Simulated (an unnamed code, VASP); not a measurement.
## AlPt: VASP beside the unnamed code

File INCAR:

```
PREC     = Accurate       # precision mode
ENCUT    = 520            # plane-wave cutoff, eV
EDIFF    = 1E-7           # SCF threshold, eV
ISMEAR   = -1             # smearing method
SIGMA    = 0.05           # smearing width, eV
LREAL    = False          # projectors in reciprocal space
LASPH    = True           # aspherical terms in the spheres
NELM     = 60             # most SCF steps
ALGO     = Normal         # electronic algorithm
ISIF     = 2              # what is computed and relaxed
LWAVE    = False          # write WAVECAR
LCHARG   = False          # write CHGCAR
GGA      = PE             # functional
NBANDS   = 14             # bands
```

File KPOINTS:

```
regular mesh
0
Gamma
  9 9 9
```

POSCAR

```
AlPt
1.0
    3.1521799427      0.0000000000      0.0000000000
    0.0000000000      3.1521799427      0.0000000000
    0.0000000000      0.0000000000      3.1521799427
Pt Al
1 1
Direct
    0.5000000000      0.5000000000      0.5000000000
    0.0000000000      0.0000000000      0.0000000000
```

Contents of input.yaml:

```yaml
crystal:
  lattice:
    - [3.1521799427, 0.0, 0.0]
    - [0.0, 3.1521799427, 0.0]
    - [0.0, 0.0, 3.1521799427]
  atoms:
    - { symbol: Pt, position: [0.5, 0.5, 0.5] }
    - { symbol: Al, position: [0.0, 0.0, 0.0] }
hamiltonian:
  xc: pbe
  pseudopotentials: { kind: paw }
kpoints:
  mp_grid: { grid: [9, 9, 9] }
scf:
  occupations: { method: fermi_dirac, width: 0.05 }
output:
  forces: true
  stress: true
  eigenvalues: true
```

Change from the starting cell: volume scaled by 1.06.

Alike in both runs: task single point; functional PBE; k mesh 9 × 9 × 9; occupations fermi-dirac, width 0.05 eV; no spin polarisation.

|  | VASP | unnamed code |
| --- | --- | --- |
| version | VASP 6.6.1 | unnamed code |
| potentials or method | VASP PAW PBE potentials, release 64 (Pt, Al) | unnamed-code PAW |
| plane-wave cutoff (eV) | 520 | 420 |
| valence electrons in the cell | 13 | 21 |

The unnamed code gave:

| Property | Result |
| --- | --- |
| gap on the k mesh at the Fermi level (eV) | none |
| pressure (GPa) | -9.6 |

**Question.** What did VASP give for the same quantities?

**Answer.** gap on the k mesh at the Fermi level (eV): none; pressure (GPa): -9.7.

A gap of «none» marks a metal or a gap that the smearing closes. The two sets of potentials don't hold the same shells in valence.

Spin-orbit coupling is left out, which matters for the levels of Pt.

How long it took:

- unnamed code: 0.83 s of wall time on 2 threads of an Intel Xeon at 2.7 GHz, started by `dft run input.yaml --threads 2 --pin off --max-ram 5120MiB --backend cpu --events-out ev --progress --plain --runs-dir out`.

Each run was timed once on a host shared with other jobs, which can slow it. A time includes anything else that the run computed. The unnamed code was a development build.
